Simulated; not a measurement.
# PtS2 (P-3m1): a series of runs

One crystal, PtS2, is run at these levels: PBE; tasks: band structure, single point, equation of state.

All numbers are computed with an electronic-structure code; they aren't measurements. Logs are shortened: lines on timing, memory, paths and dates and some standing lists are left out, and cuts for length are marked.

## 1. Starting point

It takes space group P-3m1 (No. 164, trigonal). Conventional cell: a = 3.543 Å, b = 3.543 Å, c = 5.039 Å, α = 90.00°, β = 90.00°, γ = 120.00°. Pt (site symmetry -3m) is surrounded by 6 S at 2.34 Å. S (site symmetry 3m) is surrounded by 3 Pt at 2.34 Å.

## 2. Band structure, PBE

input.yaml

```yaml
crystal:
  lattice:
    - [3.5432, 0.0, 0.0]
    - [-1.7716, 3.0685012107, 0.0]
    - [0.0, 0.0, 5.0388]
  atoms:
    - { symbol: Pt, position: [0.0, 0.0, 0.0] }
    - { symbol: S, position: [0.6666666667, 0.3333333333, 0.773] }
    - { symbol: S, position: [0.3333333333, 0.6666666667, 0.227] }
hamiltonian:
  xc: pbe
  pseudopotentials: { kind: paw }
kpoints:
  mp_grid: { grid: [9, 9, 5] }
  band_path:
    path:
      - [[0.0, 0.0, 0.0], [0.5, 0.0, 0.0], [0.3333333333, 0.3333333333, 0.0], [0.0, 0.0, 0.0], [0.0, 0.0, 0.5], [0.5, 0.0, 0.5], [0.3333333333, 0.3333333333, 0.5], [0.0, 0.0, 0.5]]
      - [[0.5, 0.0, 0.5], [0.5, 0.0, 0.0]]
      - [[0.3333333333, 0.3333333333, 0.0], [0.3333333333, 0.3333333333, 0.5]]
    npoints: 14
scf:
  occupations: { method: fermi_dirac, width: 0.05 }
  n_extra_bands: 7
output:
  forces: true
  stress: true
  eigenvalues: true
  fatbands: false
  write_density: true
  write_potential: true
  elf: true
  volumetric_format: npy
```

Potentials or basis: built-in PAW.

Command:

```sh
$ dft run input.yaml --threads 2 --pin off --max-ram 5632MiB --backend cpu --events-out ev --progress --plain --runs-dir out
```

Standard output:

```text
Warning: RAYON_NUM_THREADS=2 ignored (pool sized by the plan → 2); use --threads N
scf.n_extra_bands = 7 over 15 filled bands (N_el = 30.0): the run solves 22 bands
Engine: dft, aarch64-unknown-linux-gnu
Pseudopotentials: kind: paw
Pseudopotential: Pt, paw, valence charge 18, recommended cutoff 420 eV (normal), Pt.paw
Pseudopotential: S, paw, valence charge 6, recommended cutoff 420 eV (normal), S.paw
Functional definition: PBE
  parameter kappa = 0.804
  parameter beta = 0.06672455060314922
  exchange = pbe_x(kappa = kappa, mu = beta*pi^2/3)
  correlation = pbe_c(beta = beta)
Crystal: 3 atoms, lattice volume = 54.783 Å³
Basis set: ecut = 420 eV, 1043 PW (Γ), exchange–correlation on 48×48×72 points (8 copies of the dense FFT grid, shifted against one another)
Bands: 22, of which v1, the nominal top of the filled ones, is band 15 counted from 1 (14 counted from 0)
Symmetry: 12 space group operations
Space group: P-3m1 (ITA 164), of the structure as read, at distance tolerance 3.8e-5 Å
k-points: 50 of 405
Non-local potential: Pt, projectors of the file, l = 0: 3, l = 1: 2, l = 2: 2, l = 3: 1
Non-local potential: S, projectors of the file, l = 0: 2, l = 1: 2, l = 2: 2
PAW form: soft (Blöchl's): semilocal exchange-correlation on the pseudo side does not see the compensation charge
PAW one-centre angular grid: Pt, 590 points (default); XC on 64 Gauss nodes
PAW one-centre angular grid: S, 110 points (default); XC on 64 Gauss nodes
Initial density: superposition of atomic densities (neutral atoms: chi_scale 0, normalization atom), corrected by the library's trained network
Initial wavefunctions: pseudopotential atomic-orbital guess
Functional: x = pbe(κ = 0.804, μ = 0.2195149727645171), c = pbe(β = 0.06672455060314922)
SCF iter   1: F=—  HF=-14328.057975 eV  |F-HF|=—  |Δ(HF+E_count)|=         —  Δρ=3.34e-3  dr2=6.08e-3  ethr=1.77e-3  ⟨swp⟩=5.8  Hψ=5688  notcnv=0  defer=33
preconditioner: auto → Resta (q_TF=auto, 2.468 Å⁻¹)  ε∞=4.8  [insulator: Δε(μ)=1.017 eV  Ē_g=12.108 eV  σ=0.050 eV  W_gap=1.00  n_scr=20 (ndim 8)  ℏωp=23.5 eV  f_vac=0.021  D(μ)=0.00/eV (n_scr^D=0)  ε∞_Penn≈4.8]
SCF iter   2: F=—  HF=-14328.057608 eV  |F-HF|=—  |Δ(HF+E_count)|=   3.67e-4  Δρ=1.73e-3  dr2=2.01e-3  ethr=2.03e-5  ⟨swp⟩=2.2  Hψ=1744  notcnv=0  defer=45
SCF iter   3: F=—  HF=-14328.057674 eV  |F-HF|=—  |Δ(HF+E_count)|=   6.60e-5  Δρ=4.66e-4  dr2=1.54e-4  ethr=6.71e-6  ⟨swp⟩=2.0  Hψ=1648  notcnv=0  defer=45
SCF iter   4: F=—  HF=-14328.057657 eV  |F-HF|=—  |Δ(HF+E_count)|=   1.69e-5  Δρ=1.92e-4  dr2=1.97e-5  ethr=5.14e-7  ⟨swp⟩=2.4  Hψ=1376  notcnv=0  defer=45
SCF iter   5: F=—  HF=-14328.057684 eV  |F-HF|=—  |Δ(HF+E_count)|=   2.77e-5  Δρ=8.18e-5  dr2=4.98e-6  ethr=6.55e-8  ⟨swp⟩=2.0  Hψ=1466  notcnv=0  defer=45
SCF iter   6: F=—  HF=-14328.057685 eV  |F-HF|=—  |Δ(HF+E_count)|=   3.49e-7  Δρ=2.51e-5  dr2=5.49e-7  ethr=1.66e-8  ⟨swp⟩=2.3  Hψ=1517  notcnv=0  defer=45
SCF iter   7: F=-14328.057685 eV  HF=-14328.057685 eV  |F-HF|=1.27e-8  |Δ(HF+E_count)|=   1.96e-7  Δρ=3.23e-6  dr2=4.47e-9  ethr=3.33e-10  ⟨swp⟩=13.9  Hψ=8175  notcnv=0
SCF 1 converged in 7 iterations: F = -14328.057685 eV  dr2 = 4.47e-9
NSCF: frozen V_eff on 129 k-points
SCF converged after 7 iterations
Free energy (F): -14328.057685 eV
Harris-Foulkes:  -14328.057685 eV  (|F-HF|=1.27e-8)
Internal energy: -14328.057681 eV  (E = F + TS)
E sigma→0 (E₀):  -14328.057683 eV
Entropy (-TS):   -0.000004 eV (-0.001 meV/atom)
Fermi energy:    11.452763 eV
--- Per-component energies (eV) ---
  E_band       = -320.280161
  E_kinetic    = 855.116539
  E_local      = -3139.943450  (includes V_loc(G=0)·N_el)
  E_nonlocal   = 255.086261
  E_hartree    = 1243.845010
  E_xc         = -457.839999
  E_vxc        = -480.233366  (∫ρ·V_xc dr)
  E_paw        = -10654.117856  (= ΣΔE_a)
  E_vpaw       = -297.994680  (= ΣTr[D̂ρ^β])
  E_aug_tail   = 0.000189  (compensation charges beyond the density's cutoff)
  E_ewald      = -2430.204375
  E_smearing   = -0.000004  (= −TS)
  E_closure    = -0.000000  (closes the sum)
  Σ components = -14328.057685   (vs F -14328.057685, Δ=0.00e0)
--- Forces (eV/Å), atoms counted from 1 ---
  atom   1  Pt    -0.00000000     0.00000000     0.00000000
  atom   2  S      0.00000000    -0.00000000    -1.25653198
  atom   3  S     -0.00000000     0.00000000     1.25653198
  max |Σ_I F_I| component: 9.25e-18 eV/Å
--- Stress (GPa, compression-positive) ---
       12.180327       0.000000       0.000000
        0.000000      12.180327       0.000000
        0.000000       0.000000      10.421321
  P = ⅓ Tr σ = 11.5940 GPa (115.940 kbar)
--- Band table (eV; the first three rows and the last of 50) ---
  k-point 0: bands = ["-88.5568", "-42.8296", "-42.8296", "-42.6485", "-4.6098", "-1.3517", "3.9164", "3.9164", "4.0535", "6.9794", "6.9794", "9.1793", "9.8213", "9.8213", "10.8438", "13.4286", "13.4286", "15.7403", "16.7294", "18.8135", "18.8135", "22.9034"]
  k-point 1: bands = ["-88.5568", "-42.8296", "-42.8296", "-42.6486", "-4.5246", "-1.5922", "3.9233", "3.9233", "4.4499", "6.9713", "6.9713", "9.0365", "9.7547", "9.7547", "10.5071", "13.5861", "13.5861", "15.8614", "17.3342", "18.7239", "18.7239", "22.0352"]
  k-point 2: bands = ["-88.5568", "-42.8296", "-42.8296", "-42.6486", "-4.3631", "-1.9753", "3.9346", "3.9346", "5.1756", "6.9587", "6.9587", "8.5932", "9.6521", "9.6521", "10.1129", "13.8547", "13.8547", "16.3016", "18.1745", "18.5366", "18.5366", "20.7464"]
  k-point 49: bands = ["-88.5563", "-42.8463", "-42.8463", "-42.6452", "-2.3083", "-2.3083", "4.4084", "4.4197", "4.4197", "6.5653", "6.5653", "7.3446", "7.5437", "9.1200", "9.1200", "13.0730", "13.0730", "18.0163", "18.9086", "19.2139", "19.2139", "21.5379"]
```

Run time: 3.3 s. Hardware: 2 threads of Arm Neoverse V2, shared host; peak memory 0.36 GiB.

Results:

```yaml
Free_energy: -14328.0577 eV
Pressure: 11.6 GPa
Largest_force: 1.257 eV/Å
Band_gap_on_the_k_mesh: 1.02 eV, indirect (least direct gap 1.07 eV)
Band_gap_along_the_path: 1.02 eV, indirect (least direct gap 1.54 eV)
```

Forces in eV/Å, atoms in the order of the input:
```
Pt   0.000  0.000  0.000
S    0.000  0.000 -1.257
S    0.000  0.000  1.257
```

Levels at the corners of the path, in eV from the valence-band top:
| point | band 12 | band 13 | band 14 | band 15 | band 16 | band 17 | band 18 | band 19 |
| --- | --- | --- | --- | --- | --- | --- | --- | --- |
| Γ | -1.76 | -1.12 | -1.12 | -0.10 | 2.49 | 2.49 | 4.80 | 5.79 |
| M | -3.29 | -3.20 | -2.97 | -2.31 | 1.81 | 2.87 | 5.53 | 6.53 |
| K | -3.65 | -2.67 | -1.46 | -1.46 | 1.07 | 1.07 | 5.71 | 8.04 |
| Γ | -1.76 | -1.12 | -1.12 | -0.10 | 2.49 | 2.49 | 4.80 | 5.79 |
| A | -2.46 | -1.30 | -1.30 | -0.87 | 2.96 | 2.96 | 5.47 | 7.37 |
| L | -3.24 | -3.08 | -2.69 | -1.34 | 2.12 | 2.39 | 5.40 | 5.57 |
| H | -3.54 | -3.52 | -1.85 | -1.85 | 2.26 | 2.26 | 7.26 | 7.94 |
| A | -2.46 | -1.30 | -1.30 | -0.87 | 2.96 | 2.96 | 5.47 | 7.37 |
| L | -3.24 | -3.08 | -2.69 | -1.34 | 2.12 | 2.39 | 5.40 | 5.57 |
| M | -3.29 | -3.20 | -2.97 | -2.31 | 1.81 | 2.87 | 5.53 | 6.53 |
| K | -3.65 | -2.67 | -1.46 | -1.46 | 1.07 | 1.07 | 5.71 | 8.04 |
| H | -3.54 | -3.52 | -1.85 | -1.85 | 2.26 | 2.26 | 7.26 | 7.94 |

Caveat: spin-orbit coupling is left out, which moves the levels of the heavy elements; forces of over 1 eV/Å show positions far from the minimum, so gaps and moduli don't describe the material at rest. As with any semilocal functional, this PBE gap is likely too small.

## 3. Single point, PBE, 17.17 Å³/atom (volume scaled by 0.94)

input.yaml

```yaml
crystal:
  lattice:
    - [3.4708695004, 0.0, 0.0]
    - [-1.7354347502, 3.0058611606, 0.0]
    - [0.0, 0.0, 4.9359384846]
  atoms:
    - { symbol: Pt, position: [0.0, 0.0, 0.0] }
    - { symbol: S, position: [0.6666666667, 0.3333333333, 0.773] }
    - { symbol: S, position: [0.3333333333, 0.6666666667, 0.227] }
hamiltonian:
  xc: pbe
  pseudopotentials: { kind: paw }
kpoints:
  mp_grid: { grid: [9, 9, 5] }
scf:
  occupations: { method: fermi_dirac, width: 0.05 }
output:
  forces: true
  stress: true
  eigenvalues: true
  write_density: true
  write_potential: true
  elf: true
  volumetric_format: npy
```

Potentials or basis: built-in PAW.

Command:

```sh
$ dft run input.yaml --threads 2 --pin off --max-ram 5632MiB --backend cpu --events-out ev --progress --plain --runs-dir out
```

Run time: 1.8 s. Hardware: 2 threads of Arm Neoverse V2, shared host; peak memory 0.34 GiB.

The run converged. Its results:

```yaml
Free_energy: -14327.6982 eV
Pressure: 24.1 GPa
Largest_force: 2.317 eV/Å
Band_gap_on_the_k_mesh: 1.08 eV, indirect (least direct gap 1.13 eV)
```

Caveat: odd divisions of the mesh miss points on the zone boundary, where band edges often lie, so the gap on the mesh can be too wide; spin-orbit coupling is left out, which moves the levels of the heavy elements; forces of over 1 eV/Å show positions far from the minimum, so gaps and moduli don't describe the material at rest.

## 4. Single point, PBE, 17.53 Å³/atom (volume scaled by 0.96)

input.yaml, as its differences from that of step 3:

```diff
@@ -2,5 +2,5 @@
   lattice:
-    - [3.4708695004, 0.0, 0.0]
-    - [-1.7354347502, 3.0058611606, 0.0]
-    - [0.0, 0.0, 4.9359384846]
+    - [3.4953130487, 0.0, 0.0]
+    - [-1.7476565244, 3.0270298944, 0.0]
+    - [0.0, 0.0, 4.9706997601]
   atoms:
```

Command:

```sh
$ dft run input.yaml --threads 2 --pin off --max-ram 5632MiB --backend cpu --events-out ev --progress --plain --runs-dir out
```

Wall time 1.8 s (2 threads of Arm Neoverse V2, shared host); peak memory 0.34 GiB.

Results (log left out):

| Property | Result |
| --- | --- |
| Free energy | -14327.8470 eV |
| Pressure | 19.5 GPa |
| Largest force | 1.934 eV/Å |
| Band gap on the k mesh | 1.06 eV, indirect (least direct gap 1.11 eV) |

Caveat: odd divisions of the mesh miss points on the zone boundary, where band edges often lie, so the gap on the mesh can be too wide; spin-orbit coupling is left out, which moves the levels of the heavy elements; forces of over 1 eV/Å show positions far from the minimum, so gaps and moduli don't describe the material at rest.

## 5. Single point, PBE, 17.90 Å³/atom (volume scaled by 0.98)

input.yaml, as its differences from that of step 4:

```diff
@@ -2,5 +2,5 @@
   lattice:
-    - [3.4953130487, 0.0, 0.0]
-    - [-1.7476565244, 3.0270298944, 0.0]
-    - [0.0, 0.0, 4.9706997601]
+    - [3.5194194177, 0.0, 0.0]
+    - [-1.7597097089, 3.0479066223, 0.0]
+    - [0.0, 0.0, 5.0049815314]
   atoms:
```

Command:

```sh
$ dft run input.yaml --threads 2 --pin off --max-ram 5632MiB --backend cpu --events-out ev --progress --plain --runs-dir out
```

It took 1.8 s on 2 threads of Arm Neoverse V2, shared host; peak memory 0.34 GiB.

Results (log left out):

```yaml
Free_energy: -14327.9659 eV
Pressure: 15.3 GPa
Largest_force: 1.581 eV/Å
Band_gap_on_the_k_mesh: 1.04 eV, indirect (least direct gap 1.09 eV)
```

Caveat: odd divisions of the mesh miss points on the zone boundary, where band edges often lie, so the gap on the mesh can be too wide; spin-orbit coupling is left out, which moves the levels of the heavy elements; forces of over 1 eV/Å show positions far from the minimum, so gaps and moduli don't describe the material at rest.

## 6. Single point, PBE, 18.26 Å³/atom

input.yaml, as its differences from that of step 5:

```diff
@@ -2,5 +2,5 @@
   lattice:
-    - [3.5194194177, 0.0, 0.0]
-    - [-1.7597097089, 3.0479066223, 0.0]
-    - [0.0, 0.0, 5.0049815314]
+    - [3.5432, 0.0, 0.0]
+    - [-1.7716, 3.0685012107, 0.0]
+    - [0.0, 0.0, 5.0388]
   atoms:
@@ -20,5 +20 @@
   eigenvalues: true
-  write_density: true
-  write_potential: true
-  elf: true
-  volumetric_format: npy
```

Potentials or basis: built-in PAW.

Command:

```sh
$ dft run input.yaml --threads 2 --pin off --max-ram 5632MiB --backend cpu --events-out ev --progress --plain --runs-dir out
```

Run time: 1.4 s. Hardware: 2 threads of Arm Neoverse V2, shared host; peak memory 0.34 GiB.

It converged, with:

```
Free energy            : -14328.0577 eV
Pressure               : 11.6 GPa
Largest force          : 1.257 eV/Å
Band gap on the k mesh : 1.02 eV, indirect (least direct gap 1.07 eV)
```

Caveat: odd divisions of the mesh miss points on the zone boundary, where band edges often lie, so the gap on the mesh can be too wide; spin-orbit coupling is left out, which moves the levels of the heavy elements; forces of over 1 eV/Å show positions far from the minimum, so gaps and moduli don't describe the material at rest.

## 7. Single point, PBE, 18.63 Å³/atom (volume scaled by 1.02)

input.yaml, as its differences from that of step 6:

```diff
@@ -2,5 +2,5 @@
   lattice:
-    - [3.5432, 0.0, 0.0]
-    - [-1.7716, 3.0685012107, 0.0]
-    - [0.0, 0.0, 5.0388]
+    - [3.5666655845, 0.0, 0.0]
+    - [-1.7833327923, 3.088823003, 0.0]
+    - [0.0, 0.0, 5.0721705089]
   atoms:
@@ -20 +20,5 @@
   eigenvalues: true
+  write_density: true
+  write_potential: true
+  elf: true
+  volumetric_format: npy
```

Command:

```sh
$ dft run input.yaml --threads 2 --pin off --max-ram 5632MiB --backend cpu --events-out ev --progress --plain --runs-dir out
```

It took 1.9 s on 2 threads of Arm Neoverse V2, shared host; peak memory 0.34 GiB.

Results (log left out):

```
Free energy            : -14328.1253 eV
Pressure               : 8.2 GPa
Largest force          : 0.957 eV/Å
Band gap on the k mesh : 1.00 eV, indirect (least direct gap 1.05 eV)
```

Caveat: odd divisions of the mesh miss points on the zone boundary, where band edges often lie, so the gap on the mesh can be too wide; spin-orbit coupling is left out, which moves the levels of the heavy elements.

## 8. Single point, PBE, 18.99 Å³/atom (volume scaled by 1.04)

input.yaml, as its differences from that of step 7:

```diff
@@ -2,5 +2,5 @@
   lattice:
-    - [3.5666655845, 0.0, 0.0]
-    - [-1.7833327923, 3.088823003, 0.0]
-    - [0.0, 0.0, 5.0721705089]
+    - [3.5898263996, 0.0, 0.0]
+    - [-1.7949131998, 3.1088808573, 0.0]
+    - [0.0, 0.0, 5.105107604]
   atoms:
```

Command:

```sh
$ dft run input.yaml --threads 2 --pin off --max-ram 5632MiB --backend cpu --events-out ev --progress --plain --runs-dir out
```

Wall time 1.9 s (2 threads of Arm Neoverse V2, shared host); peak memory 0.34 GiB.

Results (log left out):

```yaml
Free_energy: -14328.1712 eV
Pressure: 5.2 GPa
Largest_force: 0.681 eV/Å
Band_gap_on_the_k_mesh: 0.97 eV, indirect (least direct gap 1.03 eV)
```

Caveat: odd divisions of the mesh miss points on the zone boundary, where band edges often lie, so the gap on the mesh can be too wide; spin-orbit coupling is left out, which moves the levels of the heavy elements.

## 9. Single point, PBE, 19.36 Å³/atom (volume scaled by 1.06)

input.yaml, as its differences from that of step 8:

```diff
@@ -2,5 +2,5 @@
   lattice:
-    - [3.5898263996, 0.0, 0.0]
-    - [-1.7949131998, 3.1088808573, 0.0]
-    - [0.0, 0.0, 5.105107604]
+    - [3.6126921524, 0.0, 0.0]
+    - [-1.8063460762, 3.12868318, 0.0]
+    - [0.0, 0.0, 5.1376250896]
   atoms:
@@ -20,5 +20 @@
   eigenvalues: true
-  write_density: true
-  write_potential: true
-  elf: true
-  volumetric_format: npy
```

Potentials or basis: built-in PAW.

Command:

```sh
$ dft run input.yaml --threads 2 --pin off --max-ram 5632MiB --backend cpu --events-out ev --progress --plain --runs-dir out
```

Wall time 1.5 s (2 threads of Arm Neoverse V2, shared host); peak memory 0.34 GiB.

Results (log left out):

* Free energy: -14328.1976 eV
* Pressure: 2.5 GPa
* Largest force: 0.426 eV/Å
* Band gap on the k mesh: 0.95 eV, indirect (least direct gap 1.01 eV)

Caveat: odd divisions of the mesh miss points on the zone boundary, where band edges often lie, so the gap on the mesh can be too wide; spin-orbit coupling is left out, which moves the levels of the heavy elements.

## 10. Equation of state, PBE

This step only gathers the single runs of the series.

What came out:

```yaml
Equilibrium_volume: "19.74 Å³/atom (rough: see the caveat)"
Bulk_modulus_at_fixed_shape_and_positions: 124 GPa (rough)
```

Energy against volume, from the lowest point:
```tsv
volume (Å³/atom)	energy (meV/atom)
17.165	166.47
17.531	116.84
17.896	77.24
18.261	46.63
18.626	24.09
18.992	8.80
19.357	0.00
```

Caveat: the minimum lies near or beyond the end of the volumes run; the cell was scaled at fixed shape and fractional positions, which overstates the stiffness of a crystal with free parameters, most of all of layers and chains.
